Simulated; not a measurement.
# Two-dimensional strain map in K$_{2}$PtC$_{2}$

Computed with an electronic-structure code, DFT PBE, scalar-relativistic, plane waves, PAW. Cutoff 420 eV, Γ-centred 6×6×6 k-points, Gaussian smearing of 0.05 eV. Spin–orbit coupling is left out, which matters for the heavy elements here. No spin polarisation. Energies are free energies at this smearing, counted from the undisturbed cell; pressure is positive in compression.

The undisturbed cell (as given, not relaxed at this level; it stands at 1.5 GPa, and it needn't be the usual structure):

```
K Pt C
1.0
     5.13834    0.00000    0.00000
    -2.56917    4.44993    0.00000
     0.00000    0.00000    5.19454
K Pt C
2 1 2
Direct
  0.33333 0.66667 0.77824
  0.66667 0.33333 0.22176
  0.00000 0.00000 0.50000
  0.00000 0.00000 0.87789
  0.00000 0.00000 0.12211
```

The cell is strained by p along both x and y and by q along z, fractional coordinates fixed. Points are written (p, q).

Energy above the undisturbed cell in meV/atom (a dash: not computed):

```
 p \ q  -0.050  -0.025  0.000  0.050
-0.050   159.8    74.4   39.2   80.8
 0.000   112.9       –    0.0   48.3
 0.050   116.1       –    8.1   60.6
```

Pressure in GPa:

```
 p \ q  -0.050  -0.025  0.000  0.050
-0.050    15.3     9.5    4.7   -2.2
 0.000    10.8       –    1.5   -4.5
 0.050     7.8       –   -0.5   -5.7
```

Gap on the k-mesh in eV:

```csv
p \ q,-0.050,-0.025,0.000,0.050
-0.050,0.84,0.95,1.06,1.23
0.000,0.68,–,0.92,1.11
0.050,0.56,–,0.81,1.00
```

Cost: 10 of the runs behind this (PBE single point; inputs of 5 atoms) took 4.4 to 6.2 s of wall time each (median 5.1 s), on one thread (processor not recorded). The program was a development build.
